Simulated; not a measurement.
## From the elastic tensor of BeCo to moduli and sound speeds

The calculation used DFT PBEsol, scalar-relativistic, plane waves, PAW. Settings: 420 eV plane-wave cutoff, Γ-centred 16×16×16 mesh, Gaussian smearing of 0.20 eV. Collinear spin, site moments 0.0, 0.4 μB.

It takes space group Pm-3m (No. 221, cubic). The conventional cell has a = 2.566 Å, b = 2.566 Å, c = 2.566 Å, α = 90.00°, β = 90.00°, γ = 90.00°. Around Be (site symmetry m-3m) lie 8 Co at 2.22 Å. Co (site symmetry m-3m) has 8 Be at 2.22 Å as nearest neighbours.

In a metal, frequencies and elastic constants depend on the k mesh and the smearing, soft modes and shear constants most.

Relaxed-ion constants (GPa, on the Cartesian axes of the calculation):
```
337.1 150.1 150.1   0.0   0.0   0.0
150.1 337.1 150.1   0.0   0.0   0.0
150.1 150.1 337.1   0.0   0.0   0.0
  0.0   0.0   0.0 163.6   0.0   0.0
  0.0   0.0   0.0   0.0 163.6   0.0
  0.0   0.0   0.0   0.0   0.0 163.6
```

Density 6.676 g/cm³; 2 atoms in 16.90 Å³.

The values that follow are for a polycrystal of randomly turned grains, by Hill's mean where one number stands.

- Bulk modulus, Voigt / Reuss / Hill: 212.4 / 212.4 / 212.4 GPa
- Shear modulus, Voigt / Reuss / Hill: 135.6 / 125.9 / 130.7 GPa
- Young's modulus: 325 GPa
- Poisson ratio: 0.245
- Pugh ratio B/G: 1.62 (under 1.75, the rule of thumb for brittle)
- Universal anisotropy index: 0.39
- Longitudinal and transverse sound speeds: 7611 and 4425 m/s
- Debye temperature from the mean sound speed: 718 K

Cost: 1 run of about 3 core-minutes, on Arm Neoverse V1 (shared hosts).